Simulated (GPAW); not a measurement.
# CoO2 in GPAW: further runs

The runs below take CoO2 through single point, with RPBE.

All numbers are computed with GPAW 26.7.0; they aren't measurements. Logs are shortened: lines on timing, memory, paths and dates and some standing lists are left out, and cuts for length are marked. The log counts tension as positive stress, the text compression.

### Step 1. The cell of the first run

The cell holds a slab with vacuum, 3 atoms: a = 2.821 Å, b = 2.821 Å, c = 16.696 Å, α = 90.00°, β = 90.00°, γ = 120.00°.

### Step 2. Single point, RPBE, collinear spin, ferromagnetic start (the (0 0 1) slab of CoO2, cut from the database cell, not relaxed)

The input, run.py:

```python
import numpy as np
from ase.dft.bandgap import bandgap
from ase.io import read, write
from gpaw import GPAW, PW

atoms = read('POSCAR')
atoms.set_initial_magnetic_moments([0.0, 2.0, 0.0])
atoms.pbc = (True, True, False)

calc = GPAW(mode=PW(600),
            xc='RPBE',
            kpts={'size': (11, 11, 1), 'gamma': True},
            occupations={'name': 'fermi-dirac', 'width': 0.05},
            nbands=22,
            convergence={'density': 1e-05, 'energy': 1e-05},
            maxiter=150,
            poissonsolver={'dipolelayer': 'xy'},
            txt='gpaw.txt')
atoms.calc = calc
energy = atoms.get_potential_energy()
forces = atoms.get_forces()
calc.write('gs.gpw')
write('result.traj', atoms)
print(f'Energy: {energy:.6f} eV')
print('Forces (eV/A):')
print(forces.round(4))
print('Moments:', calc.get_magnetic_moments().round(3))
print('Fermi level:', round(calc.get_fermi_level(), 4), 'eV')
print(f'Gap: {bandgap(calc)[0]:.4f} eV, direct: {bandgap(calc, direct=True)[0]:.4f} eV')

v = calc.get_electrostatic_potential().mean(axis=(0, 1))
z = np.arange(len(v)) * atoms.cell[2, 2] / len(v)
ef = calc.get_fermi_level()
np.savetxt('planar.dat', np.c_[z, v], fmt='%.4f')
below, above = np.interp([1.5, atoms.cell[2, 2] - 1.5], z, v) - ef
print(f'Work functions: bottom {below:.4f} eV, top {above:.4f} eV')
print('Dipole moment:', *calc.get_dipole_moment().round(5), 'e A')
```

The input, POSCAR:

```
CoO2
1.0
    2.8207980692      0.0000000000      0.0000000000
   -1.4103990346      2.4428827869      0.0000000000
    0.0000000000      0.0000000000     16.6961200000
O Co O
1 1 1
Direct
    0.6666666667      0.3333333334      0.4492061629
    0.0000000000      0.0000000000      0.5000000000
    0.3333333333      0.6666666666      0.5507938371
```

Potentials or basis: the program's PAW data sets (release 1.2.1) made for this functional, pw.

Started as:

```console
$ OMP_NUM_THREADS=1 python run.py
```

gpaw.txt:

```text
__  _  _
 | _ |_)|_||  |
 |__||  | ||/\| - 26.7.0

Input parameters:
  mode=PW(ecut=600.0),
  convergence={'density': 1e-05, 'energy': 1e-05},
  kpts=MonkhorstPack(size=(11, 11, 1), gamma=True),
  maxiter=150,
  nbands=22,
  occupations=Occupations(name='fermi-dirac', width=0.05),
  poissonsolver=PoissonSolver(dipolelayer='xy'),
  xc=XC(name='RPBE')

Diagonalizing LCAO Hamiltonian
Converting LCAO to pw mode

        O
       Co
           O

Atoms  # Å, Bohr magnetons
|   | symbol |         x |        y |        z |    initial magnetic moments |
|---|--------|-----------|----------|----------|-----------------------------|
| 0 |      O |  1.410399 | 0.814294 | 7.500000 | ( 0.0000,  0.0000,  0.0000) |
| 1 |     Co |  0.000000 | 0.000000 | 8.348060 | ( 0.0000,  0.0000,  2.0000) |
| 2 |      O | -0.000000 | 1.628589 | 9.196120 | ( 0.0000,  0.0000,  0.0000) |

Unit cell  # Å
| periodic |         x |        y |         z |   lengths |     angles |
|----------|-----------|----------|-----------|-----------|------------|
|      yes |  2.820798 | 0.000000 |  0.000000 |  2.820798 |  90.000000 |
|      yes | -1.410399 | 2.442883 |  0.000000 |  2.820798 |  90.000000 |
|       no |  0.000000 | 0.000000 | 16.696120 | 16.696120 | 120.000000 |

Number of symmetries: 12
Symmetry operations  # r_c * U_cc + t_c -> r_c
|    | kind |            matrix            |
|----|------|------------------------------|
|  0 |  σ   |  1, 1, 0,  0,-1, 0,  0, 0, 1 |
|  1 |  S6  |  1, 1, 0, -1, 0, 0,  0, 0,-1 |
|  2 |  E   |  1, 0, 0,  0, 1, 0,  0, 0, 1 |
|  3 |  C2  |  1, 0, 0, -1,-1, 0,  0, 0,-1 |
|  4 |  C2  |  0, 1, 0,  1, 0, 0,  0, 0,-1 |
|  5 |  C3  |  0, 1, 0, -1,-1, 0,  0, 0, 1 |
|  6 |  S6  |  0,-1, 0,  1, 1, 0,  0, 0,-1 |
|  7 |  σ   |  0,-1, 0, -1, 0, 0,  0, 0, 1 |
|  8 |  σ   | -1, 0, 0,  1, 1, 0,  0, 0, 1 |
|  9 |  i   | -1, 0, 0,  0,-1, 0,  0, 0,-1 |
| 10 |  C3  | -1,-1, 0,  1, 0, 0,  0, 0, 1 |
| 11 |  C2  | -1,-1, 0,  0, 1, 0,  0, 0,-1 |

BZ-sampling:
  Number of BZ points: 121
  Number of IBZ points: 16

  Monkhorst-Pack size: [11, 11, 1]
  Monkhorst-Pack shift: [0, 0, 0]

K-points  # in reciprocal-cell coordinates
|     |                                coordinates |     weight |
|-----|--------------------------------------------|------------|
|   0 | (  0.00000000,   0.00000000,   0.00000000) | 0.00826446 |
|   1 | (  0.09090909,   0.00000000,   0.00000000) | 0.04958678 |
|   2 | (  0.18181818,  -0.09090909,   0.00000000) | 0.04958678 |
|   3 | (  0.18181818,   0.00000000,   0.00000000) | 0.04958678 |
|   4 | (  0.27272727,  -0.09090909,   0.00000000) | 0.09917355 |
|   5 | (  0.27272727,   0.00000000,   0.00000000) | 0.04958678 |
|   6 | (  0.36363636,  -0.18181818,   0.00000000) | 0.04958678 |
|   7 | (  0.36363636,  -0.09090909,   0.00000000) | 0.09917355 |
|   8 | (  0.36363636,   0.00000000,   0.00000000) | 0.04958678 |
|   9 | (  0.36363636,   0.36363636,   0.00000000) | 0.04958678 |
| ... |                                            |            |
|  15 | (  0.45454545,   0.45454545,   0.00000000) | 0.04958678 |

Plane wave coefficients: 3883
Cutoff: 600.0 eV

Spin-components: 2 (collinear spins)
Bands:           22
Projectors:      16
Spin-degeneracy: 1
Datatype:        complex128

Parallelization:
  kpt:    1
  domain: 1
  band:   1

Density:
  Valence electrons: 21.0
  Components: 2
  Grid points: [16 16 96]
  Charge: 0.0  # |e|

Potential:
  Grid points: [16 16 96]

species:
  O:
    name:    Oxygen
    Z:       8.0
    valence: 6
    core:    2
    charge:  0.0  # [|e|]
    compensation charges:
      type: gauss
      rc: 0.21  # [Å]
      lmax: 2
    cutoffs:
      filter: 1.17  # [Å]
      core: 0.83  # [Å]
    projectors
    | kind |    occ | energy [eV] | rcut [Å] |
    |------|--------|-------------|----------|
    |   2s |  2.000 |     -24.041 |    0.688 |
    |   2p |  4.000 |      -8.984 |    0.598 |
    |    s |        |       3.170 |    0.688 |
    |    p |        |      18.228 |    0.598 |
    |    d |        |       0.000 |    0.619 |

    Using partial waves for O as LCAO basis

  Co:
    name:    Cobalt
    Z:       27.0
    valence: 9
    core:    18
    charge:  0.0  # [|e|]
    compensation charges:
      type: gauss
      rc: 0.32  # [Å]
      lmax: 2
    cutoffs:
      filter: 1.87  # [Å]
      core: 2.55  # [Å]
    projectors
    | kind |    occ | energy [eV] | rcut [Å] |
    |------|--------|-------------|----------|
    |   4s |  2.000 |      -5.390 |    1.005 |
    |   4p |  0.000 |      -1.273 |    1.058 |
    |   3d |  7.000 |      -8.145 |    1.005 |
    |    s |        |      21.821 |    1.005 |
    |    p |        |      25.939 |    1.058 |
    |    d |        |      19.066 |    1.005 |

    Using partial waves for Co as LCAO basis

Reference energy: -41994.054304  # eV

eigensolver:
  PPCG
  Converge bands: occupied
  niter=2

density mixing:
  MSR1-Mixer
  Pratt-step length: 0.05
  Maximum mixing coefficient: 0.75
  Old densities: 10
  SVD Regularization: 0.005
  Good broyden scale: 1.0
  Trust region scale: 1.0
  Backstep threshold: 4.0
  History deletion threshold: 6.0
  Fourier metric: weight=20.0, sigma=0.015

occupation numbers:
  Fermi-Dirac:
    width: 0.0500  # eV

<gpaw.new.pw.poisson.DipoleLayerPWPoissonSolver object>
xc functional:
  name: RPBE with 2 nearest neighbor stencil

convergence criteria:
- Maximum integral of absolute [dens]ity change: 1e-05 electrons / valence electron
- Maximum [total energy] change in last 3 cyles: 1e-05 eV / valence electron
- Maximum integral of absolute [eigenst]ate change: 4e-08 eV^2 / valence electron
maximum number of iterations: 150

SCF iterations
|iter     | |      energy | eigst |  dens |  magmom |
|---------|-|-------------|-------|-------|---------|
|iter:   1| |  -21.250617 | +0.05 |       |  +2.0011|
|iter:   2| |  -20.303590 | -1.79 | -0.73 |  +1.9511|
|iter:   3| |  -19.530863 | -1.52 | -0.82 |  +1.6768|
|iter:   4| |  -19.561908 | -2.18 | -1.13 |  +1.4758|
|iter:   5| |  -19.607671 | -2.44 | -1.24 |  +1.1710|
|iter:   6| |  -19.641921 | -2.86 | -1.59 |  +0.9410|
|iter:   7| |  -19.644699 | -3.83 | -2.06 |  +0.9319|
|iter:   8| |  -19.645210 | -4.03 | -2.29 |  +0.9289|
|iter:   9| |  -19.645270 | -5.41 | -2.92 |  +0.9223|
|iter:  10| |  -19.645305c| -5.58 | -3.17 |  +0.9081|
|iter:  11| |  -19.645341c| -5.31 | -3.26 |  +0.8849|
|iter:  12| |  -19.645480c| -5.03 | -3.18 |  +0.8477|
|iter:  13| |  -19.642854 | -3.32 | -3.13 |  +0.5825|
|iter:  14| |  -19.645347 | -3.22 | -2.40 |  +0.8843|
|iter:  15| |  -19.645411 | -5.26 | -3.39 |  +0.8635|
|iter:  16| |  -19.645535c| -5.33 | -3.44 |  +0.8376|
|iter:  17| |  -19.645721 | -5.27 | -3.54 |  +0.8104|
|iter:  18| |  -19.645939 | -5.26 | -3.67 |  +0.7830|
|iter:  19| |  -19.646038 | -5.92 | -4.20 |  +0.7710|
|iter:  20| |  -19.646002c| -6.74 | -4.52 |  +0.7753|
|iter:  21| |  -19.646005c| -7.74c| -5.16c|  +0.7749|

Converged in 21 steps
Energy contributions relative to reference atoms: (reference = -41994.054304)

Energy contributions:
  Kinetic:          24.695251
  Coulomb:         -23.912010
  Zero:              0.361790
  External:          0.000000
  Xc:              -20.780452
  Entropy:          -0.021168
  Spinorbit:         0.000000
  ----------------------------
  Free energy:     -19.656589
  Extrapolated:    -19.646005

dipole moment: (-3.844544, -6.658946, -0.000003)  # |e|*Ang

Total magnetic moment: (0.000000, 0.000000, 0.774890)

Local magnetic moments
|        x |        y |        z |
|----------|----------|----------|
| 0.000000 | 0.000000 | 0.064717 |  # O    0
| 0.000000 | 0.000000 | 0.567177 |  # Co   1
| 0.000000 | 0.000000 | 0.064717 |  # O    2

Fermi level: -4.039
Eigenvalues  # (at kpt = [0.000, 0.000, 0.000])
| band index |      eig [eV] | occ [0-1] |      eig [eV] | occ [0-1] |
|------------|---------------|-----------|---------------|-----------|
|          0 |       -24.409 |     1.000 |       -24.269 |     1.000 |
|        ... |               |           |               |           |
|          2 |       -10.288 |     1.000 |       -10.070 |     1.000 |
|          3 |       -10.288 |     1.000 |       -10.070 |     1.000 |
|          4 |        -9.834 |     1.000 |        -9.501 |     1.000 |
|          5 |        -6.065 |     1.000 |        -5.677 |     1.000 |
|          6 |        -6.059 |     1.000 |        -5.437 |     1.000 |
|          7 |        -5.924 |     1.000 |        -5.437 |     1.000 |
[... 8 lines left out ...]
|         16 |         4.722 |     0.000 |         4.754 |     0.000 |
|         17 |         5.440 |     0.000 |         5.494 |     0.000 |
|        ... |               |           |               |           |
|         21 |        11.411 |     0.000 |        11.469 |     0.000 |

No gap
No difference between direct/indirect transitions
vacuum-level: 3.112  # V
Workfunctions: 7.151, 7.151 eV (top, bottom)

Forces  # eV/Ang
|       x |       y |        z |
|---------|---------|----------|
| 0.00000 | 0.00000 | -2.07480 |  # O    0
| 0.00000 | 0.00000 |  0.00000 |  # Co   1
| 0.00000 | 0.00000 |  2.07480 |  # O    2

# Writing to gs.gpw (mode='')
```

Wall time 38 s (1 thread of Intel Xeon 6975P-C (Granite Rapids), shared host); peak memory 0.24 GiB.

Results:

```
Free energy                     : -19.6566 eV
Largest force                   : 2.075 eV/Å
Band gap on the k mesh          : none (metal or under the smearing width)
Net moment                      : 0.77 μB per cell
Site moments                    : O +0.06; Co +0.57 μB
Dipole across the slab          : 0.00 e·Å
Work function of the upper face : 7.15 eV
Work function of the lower face : 7.15 eV
```

Forces in eV/Å, atoms in the order of the input:
```
O    0.000  0.000 -2.075
Co   0.000  0.000  0.000
O    0.000  0.000  2.075
```

Caveat: these data sets are soft for forces on short bonds; semilocal functionals often make such compounds metallic where correlation or magnetic order opens a gap, which also shifts bond lengths.

### Step 3. Single point, RPBE, collinear spin, ferromagnetic start (the (0 0 1) slab of CoO2, cut from the database cell, not relaxed)

Edit run.py of step 2 so:

```diff
@@ -6,3 +6,3 @@
 atoms = read('POSCAR')
-atoms.set_initial_magnetic_moments([0.0, 2.0, 0.0])
+atoms.set_initial_magnetic_moments([0.0, 2.0, 0.0, 0.0, 2.0, 0.0])
 atoms.pbc = (True, True, False)
@@ -13,3 +13,3 @@
             occupations={'name': 'fermi-dirac', 'width': 0.05},
-            nbands=22,
+            nbands=40,
             convergence={'density': 1e-05, 'energy': 1e-05},
```

The input, POSCAR:

```
CoO2
1.0
    2.8207980692      0.0000000000      0.0000000000
   -1.4103990346      2.4428827869      0.0000000000
    0.0000000000      0.0000000000     20.9364200000
O Co O Co O
1 1 2 1 1
Direct
    0.6666666667      0.3333333334      0.3582274333
    0.0000000000      0.0000000000      0.3987338810
    0.3333333333      0.6666666666      0.4392403286
    0.6666666667      0.3333333334      0.5607596714
    0.0000000000      0.0000000000      0.6012661190
    0.3333333333      0.6666666666      0.6417725667
```

Potentials or basis: the program's PAW data sets (release 1.2.1) made for this functional, pw.

Started as:

```console
$ OMP_NUM_THREADS=1 python run.py
```

It took 77 s on 1 thread of Intel Xeon 6975P-C (Granite Rapids), shared host; peak memory 0.33 GiB.

It converged, with:

```yaml
Free_energy: -39.2291 eV
Largest_force: 2.054 eV/Å
Band_gap_on_the_k_mesh: none (metal or under the smearing width)
Net_moment: 1.50 μB per cell
Site_moments: O +0.07, +0.06; Co +0.54 μB
Dipole_across_the_slab: 0.00 e·Å
Work_function_of_the_upper_face: 7.15 eV
Work_function_of_the_lower_face: 7.15 eV
```

Forces on the atoms (eV/Å):
```
O    0.000  0.000 -2.054
Co   0.000  0.000 -0.080
O    0.000  0.000  1.910
O    0.000  0.000 -1.910
Co   0.000  0.000  0.080
O    0.000  0.000  2.054
```

Levels at points of the mesh, in eV from the Fermi level:
Spin up:
| k point | band 20 | band 21 | band 22 | band 23 | band 24 | band 25 |
| --- | --- | --- | --- | --- | --- | --- |
| (0.00, 0.00, 0.00) | -1.48 | 0.08 | 0.22 | 2.94 | 2.94 | 2.97 |
Spin down:
```tsv
k point	band 16	band 17	band 18	band 19	band 20	band 21	band 22	band 23	band 24	band 25
(0.00, 0.00, 0.00)	-1.30	-1.30	-1.30	-1.30	-1.22	0.66	0.78	3.23	3.23	3.26
```

Caveat: these data sets are soft for forces on short bonds; semilocal functionals often make such compounds metallic where correlation or magnetic order opens a gap, which also shifts bond lengths.

(Continued in part 2 of 2.)
